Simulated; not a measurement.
Relaxed sheet of AlClO, cell area A = 11.463 Å²:

```yaml
crystal:
  lattice:
    - [3.15242, 0.00000, 0.00000]
    - [0.00000, 3.63622, 0.00000]
    - [0.00000, 0.00000, 36.03278]
  periodic: [true, true, false]
  atoms:
    - { symbol: Cl, position: [0.00000, 0.00000, 0.43025] }
    - { symbol: Al, position: [0.50000, 0.00000, 0.47694] }
    - { symbol: O, position: [0.50000, 0.50000, 0.48915] }
    - { symbol: O, position: [0.00000, 0.00000, 0.51085] }
    - { symbol: Al, position: [0.00000, 0.50000, 0.52306] }
    - { symbol: Cl, position: [0.50000, 0.50000, 0.56975] }
```

Computed with DFT PBE+D3(BJ), scalar-relativistic, plane waves, PAW. Plane waves to 420 eV, a k mesh through Γ of 8×6×1 on the computed 6-atom cell and Gaussian smearing (0.02 eV); no spin polarisation. The sheet is isolated along c (Coulomb cut-off).

Under biaxial strain, atoms relaxed, stress positive in compression; ΔE is the free energy at this smearing, of which the stress is the derivative:

```
strain (%)  σxx (N/m)  σyy (N/m)  ΔE (meV/cell) thickness (Å)
        -2      4.474      4.629          62.65          5.084
        +2     -3.961     -3.800          57.73          4.975
```

Problem. Which in-plane elastic constants follow from the stresses?

Solution. With εxx = εyy = ε the tension along x is (C11 + C12)ε. The central difference gives C11 + C12 = (4.474 − (-3.961))/0.04 = 210.9 N/m and C22 + C12 = 210.7 N/m. The layer modulus for a change of area, (C11 + C22 + 2C12)/4, is 105.4 N/m.

Problem. Do the energies agree?

Solution. The second difference [ΔE(−ε) + ΔE(+ε)]/(A·ε²) = (62.65 + 57.73) meV/(11.463 Å² × 0.0004) × 16.02 N/m per eV/Å² = 420.6 N/m should equal C11 + C22 + 2C12 = 421.6 N/m; they differ by 0.2 %, so the two routes agree. The stress in compression and in tension differ in size because of the third-order constants.

Problem. The unstrained thickness between the outer atoms is 5.027 Å. How does it respond?

Solution. d ln t/dε = (4.975 − 5.084)/(5.027 × 0.04) = -0.54: the sheet thins as it is stretched, as its bonds turn towards the plane.

Problem. The gap on the k mesh is 6.040 eV at −2 %, 5.882 eV unstrained and 5.655 eV at +2 %. What is its slope?

Solution. On the stretched side -113 meV a percent, on the compressed side -79 meV a percent.

Wall-clock times with 6 atoms in the input, where recorded: PBE+D3(BJ) cell relaxation (2 runs), 11 to 58 s each on 1 to 2 threads; PBE+D3(BJ) relaxation (5 runs), 52 to 75 s each on one thread. They ran on Intel Xeon Platinum 8488C (Sapphire Rapids), where recorded. This isn't a like-for-like benchmark. Some hosts were shared, and the program was a development build.
